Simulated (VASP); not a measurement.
## PbS (strained database structure), PBE single-point calculation: the unnamed code's output and VASP's

```cif
data_structure
_symmetry_space_group_name_H-M 'P 1'
_symmetry_Int_Tables_number 1
_cell_length_a 4.2575
_cell_length_b 4.2575
_cell_length_c 4.2575
_cell_angle_alpha 56.965
_cell_angle_beta 56.965
_cell_angle_gamma 56.965
_cell_volume 50.75
loop_
_atom_site_label
_atom_site_type_symbol
_atom_site_fract_x
_atom_site_fract_y
_atom_site_fract_z
_atom_site_occupancy
Pb1 Pb 0.97814 0.97814 0.97814 1
S1 S 0.47746 0.47746 0.47746 1
```

The unnamed code printed

```
SCF 1 converged in 6 iterations: F = -12809.510136 eV  dr2 = 3.94e-9
  greatest PAW one-centre occupation: 0.982 electrons in one spin orbital (limit 2), on the Pb atom at site 0 (counted from 0), in its partial waves of l = 2
NSCF: frozen V_eff on 8 k-points
SCF converged after 6 iterations
Free energy (F): -12809.510136 eV
Harris-Foulkes:  -12809.510136 eV  (|F-HF|=2.80e-9)
Internal energy: -12809.509984 eV  (E = F + TS)
E sigma→0 (E₀):  -12809.510060 eV
Entropy (-TS):   -0.000151 eV (-0.076 meV/atom)
Fermi energy:    8.955594 eV
--- Per-component energies (eV) ---
  E_band       = -48.341912
  E_kinetic    = 394.549051
  E_local      = -1200.521577  (includes V_loc(G=0)·N_el)
  E_nonlocal   = 378.626621
  E_hartree    = 467.779984
  E_xc         = -318.925178
  E_vxc        = -221.028695  (∫ρ·V_xc dr)
  E_paw        = -11003.488328  (= ΣΔE_a)
  E_vpaw       = -335.526276  (= ΣTr[D̂ρ^β])
  E_aug_tail   = 0.000048  (compensation charges beyond the density's cutoff)
  E_ewald      = -1527.530605
  E_smearing   = -0.000151  (= −TS)
  E_closure    = -0.000000  (closes the sum)
  Σ components = -12809.510136   (vs F -12809.510136, Δ=0.00e0)
--- Forces (eV/Å), atoms counted from 1 ---
  atom   1  Pb     0.00000000     0.00000000    -0.00324956
  atom   2  S      0.00000000    -0.00000000     0.00323232
  max |Σ_I F_I| component: 1.72e-5 eV/Å
--- Stress (GPa, compression-positive) ---
        4.801994       0.000000       0.000000
        0.000000       4.801994       0.000000
        0.000000       0.000000       1.995410
  P = ⅓ Tr σ = 3.8665 GPa (38.665 kbar)
--- Band table (eV; the first three rows and the last of 65) ---
  k-point 0: bands = ["-8.0150", "-8.0150", "-7.9999", "-7.9761", "-7.9761", "-4.9513", "2.8651", "6.2155", "6.7750", "6.7750", "14.1979", "14.1979", "14.2049", "14.9935"]
  k-point 1: bands = ["-8.0172", "-8.0057", "-7.9947", "-7.9808", "-7.9780", "-4.8082", "2.4071", "6.3213", "6.8006", "7.0502", "12.8572", "13.3336", "13.3594", "15.4505"]
  k-point 2: bands = ["-8.0254", "-7.9938", "-7.9924", "-7.9827", "-7.9680", "-4.4101", "1.4175", "6.5088", "6.8793", "7.6504", "11.1046", "12.0078", "12.0983", "15.6540"]
  k-point 64: bands = ["-8.0330", "-8.0330", "-7.9903", "-7.9489", "-7.9489", "-3.7291", "-0.3817", "7.1782", "7.1782", "9.1900", "9.5676", "11.2081", "11.2081", "17.5623"]
```

Each program uses its own PAW datasets. VASP's cell holds 20 valence electrons and the unnamed code's 20. The unnamed code's stress includes a Pulay correction; VASP's doesn't.

Q: What does VASP give for the same cell and level of theory?

A: gap between bands v and c -0.21 eV (bands overlap: a metal); least direct gap 0.16 eV; pressure 3.8 GPa.

From OUTCAR

```
k-points           NKPTS =     65   k-points in BZ     NKDIM =     65   number of bands    NBANDS=     17

   NELECT =      20.0000    total number of electrons

   dimension x,y,z NGX =    32 NGY =   32 NGZ =   32
   dimension x,y,z NGXF=    64 NGYF=   64 NGZF=   64

  energy-cutoff  :      520.00
  volume of cell :       50.75
      direct lattice vectors                 reciprocal lattice vectors
     2.030353891  1.172225366  3.553843882     0.246262488  0.142179714  0.093795154
    -2.030353891  1.172225366  3.553843882    -0.246262488  0.142179714  0.093795154
     0.000000000 -2.344450731  3.553843882     0.000000000 -0.284359427  0.093795154

 k-points in reciprocal lattice and weights: KPOINTS created by Atomic Simulation Env
   0.00000000  0.00000000  0.00000000       0.002
   0.12500000 -0.00000000  0.00000000       0.012
   0.25000000 -0.00000000  0.00000000       0.012
   0.37500000 -0.00000000  0.00000000       0.012
   0.50000000 -0.00000000  0.00000000       0.006
   0.12500000  0.12500000  0.00000000       0.012
   0.25000000  0.12500000  0.00000000       0.023
   0.37500000  0.12500000  0.00000000       0.023
   ...

 E-fermi :   6.2566

 k-point     1 :       0.0000    0.0000    0.0000
  band No.  band energies     occupation
      1     -10.7095      2.00000
      2     -10.7095      2.00000
      3     -10.6931      2.00000
      4     -10.6693      2.00000
      5     -10.6693      2.00000
      6      -7.6512      2.00000
      7       0.1551      2.00000
      8       3.5177      2.00000
      9       4.0763      2.00000
     10       4.0763      2.00000
     11      11.4945      0.00000
     12      11.4945      0.00000
     13      11.5028      0.00000
     14      12.3206      0.00000
     15      13.1714      0.00000
     16      13.1714      0.00000
     17      14.8565      0.00000

 k-point     2 :       0.1250   -0.0000    0.0000
  band No.  band energies     occupation
      1     -10.7116      2.00000
      2     -10.7002      2.00000
      3     -10.6879      2.00000
      4     -10.6739      2.00000
      5     -10.6711      2.00000
      6      -7.5080      2.00000
      7      -0.3018      2.00000
      8       3.6234      2.00000
      9       4.1019      2.00000
     10       4.3502      2.00000
     11      10.1574      0.00000
     12      10.6369      0.00000
     13      10.6617      0.00000
     14      12.7784      0.00000
     15      12.8977      0.00000
     16      13.5847      0.00000
     17      16.1531      0.00000

 k-point     3 :       0.2500   -0.0000    0.0000
  band No.  band energies     occupation
      1     -10.7196      2.00000
      2     -10.6872      2.00000
      3     -10.6855      2.00000
      4     -10.6772      2.00000
      5     -10.6612      2.00000
      6      -7.1097      2.00000
      7      -1.2903      2.00000
      8       3.8108      2.00000
      9       4.1805      2.00000
     10       4.9485      2.00000
     11       8.4037      0.00000
     12       9.3122      0.00000
     13       9.4021      0.00000
     14      12.9677      0.00000
     15      13.7054      0.00000
     16      14.5263      0.00000
     17      18.2491      0.00000

 k-point     4 :       0.3750   -0.0000    0.0000
  band No.  band energies     occupation
      1     -10.7307      2.00000
      2     -10.6965      2.00000
      3     -10.6916      2.00000
      4     -10.6546      2.00000
      5     -10.6434      2.00000
      6      -6.5895      2.00000
      7      -2.2780      2.00000
      8       4.0254      2.00000
      9       4.2904      2.00000
     10       5.5538      2.00000
     11       7.0782      0.00000
     12       8.2959      0.00000
     13       8.4691      0.00000
     14      13.7940      0.00000
     15      14.9809      0.00000
     16      15.8730      0.00000
     17      18.0681      0.00000

 k-point     5 :       0.5000   -0.0000    0.0000
  band No.  band energies     occupation
      1     -10.7358      2.00000
      2     -10.7011      2.00000
      3     -10.6933      2.00000
      4     -10.6451      2.00000
      5     -10.6357      2.00000
      6      -6.3066      2.00000
      7      -2.7330      2.00000
      8       4.1384      2.00000
      9       4.3488      2.00000
     10       6.1122      1.99853
     11       6.2704      0.66813
     12       7.9003      0.00000
     13       8.1221      0.00000
     14      14.8745      0.00000
     15      15.3862      0.00000
     16      16.9024      0.00000
     17      17.4414      0.00000

 ...

  Total        1.4983403      1.4983403      0.6077782      0.0000000      0.0000000      0.0000000
  in kB       47.3029903     47.3029903     19.1877142      0.0000000      0.0000000      0.0000000
  external PRESSURE =      37.9312316 kB  Pullay stress =       0.0000000 kB

 POSITION                                       TOTAL-FORCE (eV/Angst)
 -----------------------------------------------------------------------------------
      0.00000     -0.00000     10.42851         0.000000      0.000000     -0.003440
      0.00000     -0.00000      5.09043         0.000000     -0.000000      0.003440
 -----------------------------------------------------------------------------------
    total drift:                               -0.000000      0.000000     -0.000142

  FREE ENERGIE OF THE ION-ELECTRON SYSTEM (eV)
  ---------------------------------------------------
  free  energy   TOTEN  =        -8.7084953299 eV

  energy  without entropy=       -8.7083446056  energy(sigma->0) =       -8.70841997
```

The PBE single point behind this (2 atoms in its input) took 44 s of wall time on one MPI rank of Intel Xeon Platinum 8488C. The command was `mpirun -np 1 vasp_std`. The host was shared, so the time is rough.
